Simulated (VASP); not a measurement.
The system is LaSi3Ru.

```
La Si Ru
1.0
    -2.13273    2.13273    4.98223
     2.13273   -2.13273    4.98223
     2.13273    2.13273   -4.98223
La Si Ru
1 3 1
Direct
  0.99929 0.99929 0.00000
  0.41773 0.41773 0.00000
  0.26066 0.76066 0.50000
  0.76066 0.26066 0.50000
  0.65565 0.65565 0.00000
```

The cell is a database's computed one.

| Item | Value |
| --- | --- |
| Program | VASP 6.6.1 |
| Task | relaxation of cell and atoms |
| Functional | LDA |
| Potentials or basis | VASP PAW LDA potentials, release 64 (La, Si, Ru_pv) |
| Cutoff | 600 eV |
| k mesh | 12 × 12 × 12 |
| Occupations | methfessel-paxton, width 0.1 eV |
| Spin | no spin polarisation |

At the start: pressure -5.1 GPa; volume 18.13 Å³/atom.

Problem. Where does the relaxation end?

Solution. Over 8 steps the energy falls by 11.6 meV/atom and the volume is 17.43 Å³/atom (-3.8 %); space group I4mm (No. 107, to 0.05 Å).

Step by step:
```
step  energy change (eV)  largest force (eV/Å)  pressure (GPa)  volume (Å³)
   1              0.0000                0.2089           -5.09        90.65
   2              0.0319                0.3611            7.34        83.30
   3             -0.0567                0.1346           -0.09        87.28
   4             -0.0567                0.1379            0.03        87.21
   5             -0.0576                0.0304            0.02        87.14
   6             -0.0577                0.0439            0.04        87.11
   7             -0.0577                0.0420            0.05        87.12
   8             -0.0578                0.0057           -0.07        87.16
```

Final structure:
```
La Si Ru
1.0
    -2.10280    2.10280    4.92812
     2.10280   -2.10280    4.92812
     2.10280    2.10280   -4.92812
La Si Ru
1 3 1
Direct
  0.99913 0.99913 0.00000
  0.41799 0.41799 0.00000
  0.26097 0.76097 0.50000
  0.76097 0.26097 0.50000
  0.65494 0.65494 0.00000
```

The LDA cell relaxation behind this (5 atoms in its input) took 17 min (wall time) on 2 MPI ranks of Intel Xeon Platinum 8488C (Sapphire Rapids). Launch command: `mpirun -np 2 vasp_std > vasp.out`. The host was shared with other jobs.
